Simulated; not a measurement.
Crystal: In2Au.

```xyz
3
Lattice="0.0000 3.2510 3.2510 3.2510 0.0000 3.2510 3.2510 3.2510 0.0000" Properties=species:S:1:pos:R:3 pbc="T T T"
Au    0.0000    0.0000    0.0000
In    4.8765    4.8765    4.8765
In    1.6255    1.6255    1.6255
```

Base run:

```yaml
Program: an electronic-structure code
Functional: BLYP
Potentials_or_basis: built-in PAW
Cutoff: "420 eV (not typed: the program's choice for these potentials)"
k_mesh: 7 × 7 × 7
Occupations: fermi-dirac, width 0.05 eV
Spin: no spin polarisation
```

Its results: band gap on the k mesh none (metal or under the smearing width); pressure 12.3 GPa.

Q: The run is repeated on the same cell with these changes: functional from BLYP to PBE; occupations from fermi-dirac, width 0.05 eV to gaussian, width 0.012 eV. What comes out?

A: Band gap on the k mesh none (metal or under the smearing width); pressure 5.6 GPa.

Caveats: spin-orbit coupling is left out, which moves the levels of the heavy elements (some runs); the PAW data sets come from PBE, with cores solved anew for the run's functional, which leaves a small shift of forces and pressure (some runs).

Wall times with 3 atoms in the input: PBE single point, 1.1 s; BLYP band structure, 4.3 s. They ran on 2 threads of Arm Neoverse V2. Each time covers all that its run computed. The hosts were shared, so the times are rough. The program was a development build.
